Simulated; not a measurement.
# SbPt: the effect of exact exchange

The system is SbPt.

```
Pt Sb
1.0
     4.12000    0.00000    0.00000
    -2.06000    3.56802    0.00000
     0.00000    0.00000    5.47000
Pt Sb
2 2
Direct
  0.00000 0.00000 0.50000
  0.00000 0.00000 0.00000
  0.66667 0.33333 0.75000
  0.33333 0.66667 0.25000
```

Alike in all runs:

- Program: an electronic-structure code
- Task: single point
- Functional: HSE06 form with a typed share of exact exchange
- Potentials or basis: built-in PAW
- Cutoff: 420 eV (not typed: the program's choice for these potentials)
- k mesh: 4 × 4 × 3
- Occupations: fermi-dirac, width 0.05 eV
- Spin: no spin polarisation

One run gave: pressure 6.8 GPa. Which exact exchange did it use?
A. 0.1
B. 0.2
C. 0.05
D. 0.15

D.

```tsv
exact exchange	pressure (GPa)
0.05	9.1
0.1	7.9
0.15	6.8
0.2	5.7
```

Caveats: all runs use coarse meshes; the PAW data sets come from PBE, with cores solved anew for the run's functional, which leaves a small shift of forces and pressure; the thresholds are loose for stress.

Timing: 4 timed runs behind this (inputs of 4 atoms) took 17 to 19 s of wall time each, on 2 threads of Intel Xeon 6975P-C (Granite Rapids). The hosts were shared with other jobs. The program was a development build.
